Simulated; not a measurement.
**What DFT gives for LaB2C2**

```
La B C
1.0
     5.43128    0.00000    0.00000
     0.00000    5.43128    0.00000
     0.00000    0.00000    3.98015
La B C
2 4 4
Direct
  0.00000 0.00000 0.00000
  0.50000 0.50000 0.00000
  0.36130 0.86130 0.50000
  0.13870 0.36130 0.50000
  0.63870 0.13870 0.50000
  0.86130 0.63870 0.50000
  0.16010 0.66010 0.50000
  0.33990 0.16010 0.50000
  0.83990 0.33990 0.50000
  0.66010 0.83990 0.50000
```

Single point with r2SCAN, no spin polarisation. Cutoff 500 eV, PAW datasets, 6×6×9 Γ-centred k mesh, fermi-dirac filling (width 0.1 eV).

Forces: The largest is on C8 (and as large on other atoms): 0.09 eV/Å, components (-0.07, 0.07, 0.00). It makes 0° with the line to a nearest neighbour, B4 at 1.55 Å, pointing towards it.
Electronic structure: It is a metal, with about 2.1 states/eV a cell as the mean within 0.25 eV of the Fermi level, mostly La d (51 %) and B p (22 %).
Formation energy: -0.52 eV an atom against the elements' usual phases (free molecules for gases, crystals otherwise, with no correction for O₂ or N₂), so it is bound against them; other compounds may still compete. Relaxing would lower it.
Stress: The pressure is -2.6 GPa (compression positive), so with the atoms held at these fractions the cell would first shrink. The principal stresses -4.1, -4.1, 0.4 GPa differ, so its shape would change too.

Origin: a database entry at a rescaled volume. Caveats: f levels without a U or exact exchange are poorly placed.

The run behind this (10 atoms in its input) took 2.6 min on one thread (processor not recorded). The program was a development build.
